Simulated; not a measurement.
Straining Ca3PbO

Level of theory: DFT PBEsol, scalar-relativistic, plane waves, PAW. Settings: 420 eV cutoff, 8×8×8 k-mesh, Gaussian smearing of 0.10 eV, no spin polarisation.

Starting point, cell and atoms relaxed:

```yaml
crystal:
  lattice:
    - [4.79943, 0.00000, 0.00000]
    - [0.00000, 4.79943, 0.00000]
    - [0.00000, 0.00000, 4.79943]
  atoms:
    - { symbol: Ca, position: [0.00000, 0.50000, 0.50000] }
    - { symbol: Ca, position: [0.50000, 0.00000, 0.50000] }
    - { symbol: Ca, position: [0.50000, 0.50000, 0.00000] }
    - { symbol: Pb, position: [0.00000, 0.00000, 0.00000] }
    - { symbol: O, position: [0.50000, 0.50000, 0.50000] }
```

Deformation: biaxial strain in the a-b plane, with the length and tilt of c and the atoms relaxed, all within the symmetry that the strain leaves. Energies are extrapolated to zero smearing.

Spin–orbit coupling is left out, which can shift energies with elements as heavy as these.

| strain (%) | ΔE (meV/atom) | a (Å) | b (Å) | c (Å) |
| --- | --- | --- | --- | --- |
| -3.0 | 17.4 | 4.655 | 4.655 | 4.879 |
| -2.0 | 7.5 | 4.703 | 4.703 | 4.851 |
| -1.0 | 1.8 | 4.751 | 4.751 | 4.825 |
| +0.0 | 0.0 | 4.799 | 4.799 | 4.799 |
| +1.0 | 1.7 | 4.847 | 4.847 | 4.775 |
| +2.0 | 6.6 | 4.895 | 4.895 | 4.751 |
| +3.0 | 14.3 | 4.943 | 4.943 | 4.727 |

Q: What stiffness (1/V) d²E/dε² at zero strain does a cubic fit over all points give?

A: A cubic fit gives (1/V) d²E/dε² = 255 GPa at zero strain (twice the biaxial modulus).

Q: How does the free axis c answer a small strain?

A: Between the innermost points its strain is -0.52 times the applied one.

Wall time of the runs with 5 atoms in the input, where recorded: PBEsol single point, 7.7 s; PBEsol cell relaxation (6 runs), 45 to 62 s each. They ran on one thread of Arm Neoverse V1. Launch command: `dft run input.yaml --threads 1 --pin off --max-ram 2560MiB --backend cpu --events-out ev --progress --plain --runs-dir out`. The times give a sense of scale, and aren't a controlled comparison. The hosts were shared, so the times are rough. The program was a development build.
